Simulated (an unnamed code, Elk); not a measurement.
# Convergence of BAs

```
CELL_PARAMETERS angstrom
0.00000 2.38850 2.38850
2.38850 0.00000 2.38850
2.38850 2.38850 0.00000
ATOMIC_POSITIONS crystal
B 0.00000 0.00000 0.00000
As 0.75000 0.75000 0.75000
```

Atoms are numbered in the order listed.

The cell is COD entry 9008833, as deposited and not checked against the literature; nothing was relaxed.

Sphere radii of the base run: B 1.53, As 2.04 bohr.

Computed with DFT, PBE, all-electron APW+lo, Dirac cores, scalar-relativistic bands (Elk 11.2.3 with local patches).

The runs use a Γ-centred 12×12×12 k mesh, Fermi–Dirac smearing of 0.0544 eV, R·Kmax = 8 on the mean sphere radius, lmax = 10, no spin polarisation; the unnamed code's LAPW agrees with Elk's plain run of this crystal within 0.15 eV in the gap (where the two part, Elk's levels and gaps are left out). One setting is then changed at a time.

```csv
k mesh,free energy less the base's (meV/atom),gap on the mesh (eV),B1 1s below the valence-band top (eV),charge in the sphere of B1 (e),loops,basis size at Γ
12×12×12 (base),0.0,1.194,173.76,3.339,16,310
3×3×3,319,1.248,173.65,3.350,17,310
6×6×6,9.5,1.283,173.76,3.340,16,310
9×9×9,0.5,1.237,173.76,3.339,16,310
17×17×17,0.0,1.190,173.76,3.339,16,310
```

Wall time of the runs with 2 atoms in the input: unnamed code, 37 s. They ran on one thread of Arm Neoverse N1 (where recorded). Some hosts were shared, so the times are rough. The unnamed code was a development build.
